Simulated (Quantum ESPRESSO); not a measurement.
CrSBr:

```
Br Cr S
1.0
     3.54046    0.00000    0.00000
     0.00000    4.75547    0.00000
     0.00000    0.00000    8.39404
Br Cr S
2 2 2
Cartesian
  1.7702 2.3777 2.8040
  0.0000 0.0000 5.5901
  0.0000 2.3777 1.0178
  1.7702 0.0000 7.3762
  0.0000 0.0000 0.5918
  1.7702 2.3777 7.8023
```

The cell is a database's computed one.

Base run:

| Item | Value |
| --- | --- |
| Program | Quantum ESPRESSO 7.5 |
| Functional | PBEsol |
| Potentials or basis | GBRV 1.5 PBEsol |
| Cutoff | 612 eV |
| Density cutoff | 4898 eV |
| k mesh | 8 × 6 × 3 |
| Occupations | fermi-dirac, width 0.05 eV |
| Spin | collinear spin, ferromagnetic start |
| Starting moments | [0.0, 0.0, 3.0, 3.0, 0.0, 0.0] μB |

Its results: band gap on the k mesh 0.24 eV, direct; pressure -2.8 GPa; net moment 6.00 μB per cell; site moments Br +0.00; Cr +2.73; S -0.11 μB; largest force 0.341 eV/Å.

Problem. The run is repeated on the same cell with these changes: functional from PBEsol to LDA; potentials or basis from GBRV 1.5 PBEsol to GBRV 1.5 LDA. What comes out?

Solution. Band gap on the k mesh 0.12 eV, direct; pressure -5.2 GPa; net moment 6.00 μB per cell; site moments Br +0.02; Cr +2.70; S -0.09 μB; largest force 0.488 eV/Å.

Caveats: only a ferromagnetic start was run, and an antiferromagnetic order may lie lower in energy; an odd mesh through Γ misses points on the zone boundary, where band edges often lie (some runs).

Not every run made on this cell is shown here.

Wall-clock times with 6 atoms in the input: PBEsol single point, 4.8 min on 2 MPI ranks of Intel Xeon Platinum 8375C (Ice Lake); LDA band structure, 5 min on 2 MPI ranks of Intel Xeon 6975P-C (Granite Rapids). This isn't a like-for-like benchmark. The hosts were shared with other jobs, which can slow a run.
